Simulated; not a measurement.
## Hf: pressure against volume per atom

All results are calculated. Periodic Kohn-Sham DFT of a crystal at fixed atoms; pressure and stress are positive in compression; the energy is the free energy less that of spherical unpolarised free atoms; site moments are those in the method's own spheres, positive along +z.

Cell of the first row (space group Im-3m, No. 229):
```
cell vectors (Å)
  -1.7682     1.7682     1.7682
   1.7682    -1.7682     1.7682
   1.7682     1.7682    -1.7682
atoms (fractions of the cell vectors)
Hf  0.00000  0.00000  0.00000
```

Settings of every row: method all-electron PAW; functional PBE; relativity scalar; k mesh 14x14x14; filling fermi-dirac; smearing width 0.05 eV; nucleus gaussian.

Atom start moment: 0 on all atoms.

Limits: no spin-orbit coupling on heavy atoms.

| row | volume per atom (Å³) | pressure (GPa) |
| --- | --- | --- |
| 1 | 22.112 | 0.795 |
| 2 | 22.123 | 0.741 |
| 3 | 22.582 | -1.262 |
| 4 | 23.052 | -3.147 |
| 5 | 23.288 | -4.032 |
| 6 | 23.523 | -4.881 |
| 7 | 23.758 | -5.696 |
| 8 | 23.993 | -6.478 |
| 9 | 24.464 | -7.945 |
| 10 | 24.934 | ? |

Question: what pressure should row 10 give?

Worked fit of pressure. Take u = (V_r/V)^(2/3) − 1 with V_r = 23.288 Å³ an atom, which is twice the finite (Eulerian) strain; such expansions in the strain, on which the Birch-Murnaghan equation of state is built, carry the rest volume and the bulk modulus. The shown rows have u = 0.03515, 0.03481, 0.02074, 0.00681, 0, -0.00667, -0.01323, -0.01969, -0.03231. Least squares give pressure = −4.0342 + 128.821 × u + 241.24 × u² GPa; a straight line predicts inner rows, each left out in turn, worse (root mean square 0.11 against 0.0024 GPa). The rows lie off it by 0.003, -0.001, -0.003, -0.001, 0.002, 0.002, 0.000, -0.001, 0.000. The pressure vanishes at u = 0.0297, or V = 22.29 Å³ an atom, and there the bulk modulus at fixed shape and fractions is B = −V dP/dV = (2/3)(1 + u) dP/du = 98.3 GPa. The withheld row has u = -0.04451, so the fit gives −4.0342 + 128.821 × (-0.04451) + 241.24 × (-0.04451)² = -9.290 GPa.

The calculation gave -9.284 GPa. The fit lies 0.006 GPa (0.06 % of the column's range) below it; its largest miss of a shown row is 0.003 GPa. This row lies beyond the range of the fit.

Timing: 10 timed runs behind this took 5.3 to 7.6 s of wall time each (median 5.6 s), on one thread of Intel Xeon 6975P-C (Granite Rapids). Launch command: `dft run input.yaml --threads 1 --pin off --max-ram 3072MiB --backend cpu --events-out ev --progress --plain --runs-dir out`. The hosts were shared with other jobs. The program was a development build.
